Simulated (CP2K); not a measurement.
Runs of CP2K 2026.2 on MnBr2. The structure is trigonal, space group P-3m1 (No. 164). The conventional cell has a = 3.820 Å, b = 3.820 Å, c = 6.190 Å, α = 90.00°, β = 90.00°, γ = 120.00°. Br (site symmetry 3m) is surrounded by 3 Mn at 2.69 Å. Mn (site symmetry -3m) has 6 Br at 2.69 Å as nearest neighbours. 

| task | level | potentials or basis | smearing | EPS_DEFAULT | NGRIDS | points a segment of the path (NPOINTS) | bands added on the path | CUTOFF of the grids | pressure (GPa) | moment (μB) | largest force (eV/Å) |
| --- | --- | --- | --- | --- | --- | --- | --- | --- | --- | --- | --- |
| band structure | r2SCAN | POTENTIAL_UZH Br GTH-SCAN-q7, Mn GTH-SCAN-q15; TZVP-MOLOPT-SCAN-GTH, TZVP-MOLOPT-SR-GTH basis | fermi-dirac 0.05 eV | 1.0E-9 | 5 | 10 | 2 | 750 Ry | 0.6 | 5.00 | 0.17 |
| band structure | SCAN | POTENTIAL_UZH Br GTH-SCAN-q7, Mn GTH-SCAN-q15; TZVP-MOLOPT-SCAN-GTH, TZVP-MOLOPT-SR-GTH basis | fermi-dirac 0.1 eV | 1.0E-9 | 4 | 10 | 4 | 750 Ry | (a) | 5.00 | (b) |
| single point | PBEsol | POTENTIAL_UZH Br GTH-PBE-q7; GTH_POTENTIALS Mn GTH-PBE-q15; TZVP-MOLOPT-PBE-GTH, TZVP-MOLOPT-SR-GTH basis | fermi-dirac 0.05 eV | 1.0E-10 | 5 | - | - | 500 Ry | -1.0 | 5.00 | 0.31 |
| band structure | TASK | POTENTIAL_UZH Br GTH-SCAN-q7, Mn GTH-SCAN-q15; TZVP-MOLOPT-SCAN-GTH, TZVP-MOLOPT-SR-GTH basis | fermi-dirac 0.1 eV | 1.0E-9 | 4 | 6 | 4 | 750 Ry | (c) | 5.00 | 0.02 |

Alike in all rows: spin collinear, ferromagnetic start; cell as given; k mesh 8 × 8 × 5.

Task: Fill in the values left out.

Result: (a) 0.4; (b) 0.19; (c) 7.3.

Caveats: the cell's inner coordinates are idealised or old, which leaves forces on the atoms; the basis of atomic orbitals isn't converged, which shifts pressures, moduli and gaps; the potentials were made for another functional, which shifts forces and pressure (some runs); this functional lacks dispersion, which binds the layers, so the pressure and a relaxed spacing across them are unreliable (some runs).

Wall time of the runs with 3 atoms in the input: PBEsol single point, 43 s; r2SCAN band structure, 96 s; SCAN band structure, 1.9 min; TASK band structure, 2.9 min. They ran on one thread of Arm Neoverse V2. Launch command of the longest: `OMP_NUM_THREADS=1 cp2k.psmp -i mnbr2_bands.inp -o mnbr2_bands.out`. This isn't a like-for-like benchmark. The hosts were shared with other jobs.
